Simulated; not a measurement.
**A run on Co3Si that went wrong**

Intended: Co3Si, PBE, plane waves and PAW. The input:

```yaml
crystal:
  lattice:
    - [4.976470242, 0.0, 0.0]
    - [-2.488235121, 4.3097496507, 0.0]
    - [0.0, 0.0, 3.972794]
  atoms:
    - { symbol: Co, position: [0.167472, 0.334944, 0.75], spin: 1.12 }
    - { symbol: Co, position: [0.665056, 0.832528, 0.75], spin: 1.12 }
    - { symbol: Co, position: [0.167472, 0.832528, 0.75], spin: 1.12 }
    - { symbol: Co, position: [0.832528, 0.665056, 0.25], spin: 1.12 }
    - { symbol: Co, position: [0.334944, 0.167472, 0.25], spin: 1.12 }
    - { symbol: Co, position: [0.832528, 0.167472, 0.25], spin: 1.12 }
    - { symbol: Si, position: [0.6666666667, 0.3333333333, 0.75] }
    - { symbol: Si, position: [0.3333333333, 0.6666666667, 0.25] }
basis:
  ecutwfc: 420
kpoints:
  mp_grid: { grid: [12, 12, 10] }
hamiltonian:
  xc: pbe
scf:
  occupations: { method: fixed }
output:
  forces: true
  stress: true
  eigenvalues: true
  populations: true
magnetization:
  spin_polarized: true
```

Command:

```bash
dft run input.yaml --threads 2 --pin off --max-ram 5120MiB --backend cpu --events-out ev --progress --plain --runs-dir out
```

From the log:

```text
Error: inconsistent input (scf.occupations.method, magnetization): a σ = 0 step fill (method: fixed, or a smearing width below the step floor) with no hard lock on the total moment puts the same N_el/2 bands in each spin channel, which gives a total moment of zero, but the starting moments sum to +6.7200 μB …
```

Question: What is the cause?
A. Lattice vectors converted from bohr twice
B. A total moment locked at a wrong value
C. Fixed occupations on a metal
D. Two atoms' positions swapped
E. Too few SCF iterations allowed

Answer: C. Without a lock, fixed occupations put as many bands into one spin channel as into the other, which a net moment or an odd electron count rules out, and in a metal no fixed count holds at every k-point. The cure is a smearing.

Fix (which also takes the starting moments of the reference run):

```diff
 crystal:
   atoms:
-    - { symbol: Co, position: [0.167472, 0.334944, 0.75], spin: 1.12 }
-    - { symbol: Co, position: [0.665056, 0.832528, 0.75], spin: 1.12 }
-    - { symbol: Co, position: [0.167472, 0.832528, 0.75], spin: 1.12 }
-    - { symbol: Co, position: [0.832528, 0.665056, 0.25], spin: 1.12 }
-    - { symbol: Co, position: [0.334944, 0.167472, 0.25], spin: 1.12 }
-    - { symbol: Co, position: [0.832528, 0.167472, 0.25], spin: 1.12 }
+    - { symbol: Co, position: [0.167472, 0.334944, 0.75], spin: 1.14 }
+    - { symbol: Co, position: [0.665056, 0.832528, 0.75], spin: 1.14 }
+    - { symbol: Co, position: [0.167472, 0.832528, 0.75], spin: 1.14 }
+    - { symbol: Co, position: [0.832528, 0.665056, 0.25], spin: 1.14 }
+    - { symbol: Co, position: [0.334944, 0.167472, 0.25], spin: 1.14 }
+    - { symbol: Co, position: [0.832528, 0.167472, 0.25], spin: 1.14 }
 scf:
-  occupations: { method: fixed }
+  occupations: { method: gaussian, width: 0.1 }
```

With the mended input the run converges and gives a pressure of 0.83 GPa, a largest force of 0.143 eV/Å, no gap, site moments (μB) Co +1.02 (×6), Si -0.07 (×2).

Time of the mended run: 3.2 min on 2 threads of AMD EPYC (Zen 3) (shared host), peak memory 1.2 GiB.